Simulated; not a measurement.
# TiSi (Amm2): single point with PBEsol

Aim: the single point of TiSi with PBEsol.

All numbers are computed with an electronic-structure code; they aren't measurements. Logs are shortened: lines on timing, memory, paths and dates and some standing lists are left out, and cuts for length are marked.

## 1. The structure

It takes space group Amm2 (No. 38, orthorhombic). Conventional cell: a = 3.799 Å, b = 3.613 Å, c = 4.279 Å, α = 90.00°, β = 90.00°, γ = 90.00°. Ti (site symmetry mm2) is surrounded by 8 Si at 2.62 to 2.90 Å and 4 Ti at 2.80 Å. Around Si (site symmetry mm2) lie 8 Ti at 2.62 to 2.90 Å and 4 Si at 2.80 Å.

The cell comes from a database or a generator and needn't be the stable form of this composition.

## 2. Single point, PBEsol

The input, input.yaml:

```yaml
crystal:
  lattice:
    - [3.798949, 0.0, 0.0]
    - [0.0, 1.806697, 2.139481]
    - [0.0, -1.806697, 2.139481]
  atoms:
    - { symbol: Ti, position: [0.0, 0.044836, 0.044836] }
    - { symbol: Si, position: [0.5, 0.556664, 0.556664] }
kpoints:
  mp_grid: { grid: [6, 8, 8] }
scf:
  occupations: { method: fermi_dirac, width: 0.05 }
hamiltonian:
  xc: pbesol
  pseudopotentials: { kind: all_electron, datasets: crystal }
output:
  forces: true
  stress: true
  eigenvalues: true
```

Potentials or basis: all-electron PAW datasets made for the crystal.

Command:

```console
$ dft run input.yaml --threads 2 --pin off --max-ram 8192MiB --backend cpu --events-out ev --progress --plain --runs-dir out
```

The program printed:

```text
Warning: RAYON_NUM_THREADS=2 ignored (pool sized by the plan → 2); use --threads N
hamiltonian.pseudopotentials.datasets: crystal makes datasets for this crystal and solves the spheres of its atoms anew in each pass: cutoff 260.0 eV, the density's 1040.0 eV; for an error of 0.50 meV an atom under PBE, 1.0 meV for the cell; an energy difference from a run of another recipe may be off by several times the error for the cell, under r2SCAN by more, where some 0.1 meV an atom stays at smaller errors; Si in spheres of 1.244 Å, 4 of its electrons in bands; Ti in spheres of 1.376 Å, 4 of its electrons in bands, 8 on its site; only band paths and densities of states list, in semicore columns, the levels of the semicore shells that are solved separately: 3s of Ti, 3p of Ti
Engine: dft, aarch64-unknown-linux-gnu
Pseudopotentials: kind: all_electron
Pseudopotential: Ti, paw, valence charge 12, recommended cutoff 260 eV (normal), crystal/all_electron/pbesol/scalar/gaussian/Ti, Koelling and Harmon's equation, gaussian nucleus
Pseudopotential: Si, paw, valence charge 4, recommended cutoff 260 eV (normal), crystal/all_electron/pbesol/scalar/gaussian/Si, Koelling and Harmon's equation, gaussian nucleus
Functional definition: PBEsol
  exchange = pbesol_x
  correlation = pbesol_c
Crystal: 2 atoms, lattice volume = 29.369 Å³
Basis set: ecut = 260 eV, 285 PW (Γ), exchange–correlation on 40×30×30 points (8 copies of the dense FFT grid, shifted against one another)
Bands: 8, of which v1, the nominal top of the filled ones, is band 4 counted from 1 (3 counted from 0)
Symmetry: 4 space group operations
Space group: Amm2 (ITA 38), of the structure as read, at distance tolerance 3.1e-5 Å
k-points: 84 of 384 (time reversal used)
Non-local potential: Ti, projectors of the file, l = 0: 1, l = 1: 1, l = 2: 2
Non-local potential: Si, projectors of the file, l = 0: 1, l = 1: 1
PAW form: soft (Blöchl's): semilocal exchange-correlation on the pseudo side does not see the compensation charge
PAW one-centre angular grid: Ti, 590 points (default); XC on its mesh's 1951 points in the sphere
PAW one-centre angular grid: Si, 110 points (default); XC on its mesh's 1967 points in the sphere
Initial density: superposition of atomic densities (neutral atoms: chi_scale 0, normalization atom)
Initial wavefunctions: pseudopotential atomic-orbital guess
Functional: x = pbesol(κ = 0.804, μ = 0.12345679012345678), c = pbesol(β = 0.046)
iter 1 solved again at ethr=6.79e-3 eV; its pass at ethr=1.00e-1 eV (dr2=5.43e-1 eV) is discarded
SCF iter   1: F=—  HF=-31086.920860 eV  |F-HF|=—  |Δ(HF+E_count)|=         —  Δρ=4.70e-2  dr2=5.92e-1  ethr=6.79e-3  ⟨swp⟩=2.8  Hψ=4080  notcnv=0
preconditioner: auto → none  [metal: Δε(μ)=0.014 eV  Ē_g=6.416 eV  σ=0.050 eV  W_gap=0.07  n_scr=2 (ndim 8)  ℏωp=19.4 eV  f_vac=0.002  D(μ)=1.35/eV (n_scr^D=14)  sad-step TF]
SCF iter   2: F=—  HF=-31086.812284 eV  |F-HF|=—  |Δ(HF+E_count)|=   1.09e-1  Δρ=2.17e-2  dr2=1.60e-1  ethr=6.79e-3  ⟨swp⟩=2.4  Hψ=1390  notcnv=0
SCF iter   3: F=—  HF=-31086.829064 eV  |F-HF|=—  |Δ(HF+E_count)|=   1.68e-2  Δρ=2.41e-2  dr2=3.48e-1  ethr=2.00e-3  ⟨swp⟩=3.6  Hψ=2007  notcnv=1
iter 4 solved again at ethr=9.88e-5 eV; its pass at ethr=2.00e-3 eV (dr2=7.90e-3 eV) is discarded
SCF iter   4: F=—  HF=-31086.758716 eV  |F-HF|=—  |Δ(HF+E_count)|=   7.03e-2  Δρ=4.56e-3  dr2=8.39e-3  ethr=9.88e-5  ⟨swp⟩=2.2  Hψ=3428  notcnv=0  defer=1
SCF iter   5: F=—  HF=-31086.756370 eV  |F-HF|=—  |Δ(HF+E_count)|=   2.35e-3  Δρ=9.02e-4  dr2=2.36e-4  ethr=9.88e-5  ⟨swp⟩=3.2  Hψ=1581  notcnv=0
SCF iter   6: F=—  HF=-31086.756796 eV  |F-HF|=—  |Δ(HF+E_count)|=   4.25e-4  Δρ=2.91e-4  dr2=3.21e-5  ethr=2.95e-6  ⟨swp⟩=3.0  Hψ=1791  notcnv=0  defer=1
SCF iter   7: F=—  HF=-31086.756787 eV  |F-HF|=—  |Δ(HF+E_count)|=   9.10e-6  Δρ=7.48e-5  dr2=2.08e-6  ethr=4.02e-7  ⟨swp⟩=2.2  Hψ=1063  notcnv=0  defer=1
SCF iter   8: F=—  HF=-31086.756786 eV  |F-HF|=—  |Δ(HF+E_count)|=   5.89e-7  Δρ=1.85e-5  dr2=1.94e-7  ethr=2.60e-8  ⟨swp⟩=3.4  Hψ=1354  notcnv=0
SCF iter   9: F=-31086.756786 eV  HF=-31086.756786 eV  |F-HF|=1.58e-8  |Δ(HF+E_count)|=   4.31e-8  Δρ=5.93e-6  dr2=1.79e-8  ethr=2.43e-9  ⟨swp⟩=2.3  Hψ=1069  notcnv=0
SCF 1 converged in 9 iterations: F = -31086.756787 eV  dr2 = 1.79e-8
  Residual-converged pass: ⟨swp⟩=4.9  Hψ=1812  notcnv=0  max |occ|·‖R‖ = 5.2e-6 eV (tolerance 5.3e-6 eV)  dr2=1.55e-8  dr2_onsite=4.35e-9  max |Δocc| = 4.6e-9
SCF converged after 9 iterations
Free energy (F): -31086.756787 eV
Harris-Foulkes:  -31086.756787 eV  (|F-HF|=1.58e-8)
Internal energy: -31086.744576 eV  (E = F + TS)
E sigma→0 (E₀):  -31086.750682 eV
Entropy (-TS):   -0.012211 eV (-6.106 meV/atom)
Past the cutoff: the bands carry plane waves up to 1.75 times it, of which those up to 1.5 times it add -0.000169 eV an atom, each by itself; the spheres take 0.000067 eV an atom off the energy for waves past 1.75 times it
By the cutoff:   a pressure is off by up to 0.005 GPa (1.2 times the spheres' own share and the shells' term, over an atom's volume, and 0.004 GPa: a bound that held against runs at twice the plane waves)
Past the cutoffs: a stress includes 0.0016 GPa for waves and charges beyond them, in addition to the slope of what the spheres take
In the spheres:  the bands' charges fall short by 2.3e-6 e at most (sound up to 1e-3), those of shells solved beside the bands by 2.4e-6 e (sound up to 5e-4)
Fermi energy:    14.268602 eV
--- Per-component energies (eV) ---
  E_band       = 82.843707
  E_kinetic    = 88.350511
  E_local      = -628.990895  (includes V_loc(G=0)·N_el)
  E_nonlocal   = 32.576772
  E_hartree    = 368.670508
  E_xc         = -92.224935
  E_vxc        = -108.197530  (∫ρ·V_xc dr)
  E_paw        = -31729.920428  (= ΣΔE_a)
  E_vpaw       = -2137.381956  (= ΣTr[D̂ρ^β])
  E_ewald      = -1224.356707
  E_smearing   = -0.012211  (= −TS)
  E_closure    = 2099.150599  (closes the sum)
  Σ components = -31086.756787   (vs F -31086.756787, Δ=0.00e0)
  The terms above E_closure are by the made datasets' own strengths, without shells solved beside the bands.
--- Forces (eV/Å), atoms counted from 1 ---
  atom   1  Ti    -0.00000000     0.00000000     0.03200810
  atom   2  Si     0.00000000    -0.00000000    -0.03200434
  max |Σ_I F_I| component: 3.76e-6 eV/Å
--- Stress (GPa, compression-positive) ---
       -3.497766      -0.000000      -0.000000
       -0.000000      -3.097043       0.000000
       -0.000000       0.000000      -6.214834
  P = ⅓ Tr σ = -4.2699 GPa (-42.699 kbar)
  It holds what live shells' own plane waves past their cutoff add
--- Band table (eV; the first three rows and the last of 84) ---
  k-point 0: bands = ["2.6241", "11.8923", "12.6866", "13.2057", "15.9122", "16.6176", "17.0863"]
  k-point 1: bands = ["2.9364", "12.1224", "12.4664", "13.1534", "16.1912", "16.6937", "16.7674"]
  k-point 2: bands = ["3.8487", "11.9269", "12.0113", "12.8802", "16.2822", "16.4597", "16.7032"]
  k-point 83: bands = ["9.4115", "10.4848", "11.0244", "11.0906", "16.3947", "16.7340", "17.0412"]
```

It took 3.2 s on 2 threads of Arm Neoverse V2, shared host; peak memory 0.42 GiB.

Results:

* Free energy: -31086.7568 eV
* Pressure: -4.3 GPa
* Largest force: 0.032 eV/Å
* Band gap on the k mesh: none (metal or under the smearing width)

Forces on the atoms (eV/Å):
```
Ti   0.000  0.000  0.032
Si   0.000  0.000 -0.032
```

Stress tensor (GPa, compression positive):
```
-3.50  0.00  0.00
 0.00 -3.10  0.00
 0.00  0.00 -6.21
```

Levels at points of the mesh, in eV from the Fermi level:
```tsv
k point	band 1	band 2	band 3	band 4	band 5	band 6	band 7
(0.00, 0.00, 0.00)	-11.64	-2.38	-1.58	-1.06	1.64	2.35	2.82
(0.00, 0.00, -0.50)	-7.57	-6.27	-2.80	-0.87	1.71	2.30	4.25
(0.00, -0.50, -0.50)	-5.82	-3.79	-1.34	-1.29	-0.86	-0.25	2.93
(-0.50, 0.00, 0.00)	-10.27	-6.44	-0.76	0.57	0.61	1.72	2.91
(-0.50, 0.00, -0.50)	-7.84	-4.72	-2.58	-1.72	1.41	1.79	1.87
(-0.50, -0.50, -0.50)	-4.86	-3.78	-3.24	-3.18	2.13	2.47	2.77
```

Caveat: the k mesh is thin for a metal, which can move the energy by tens of meV per atom.
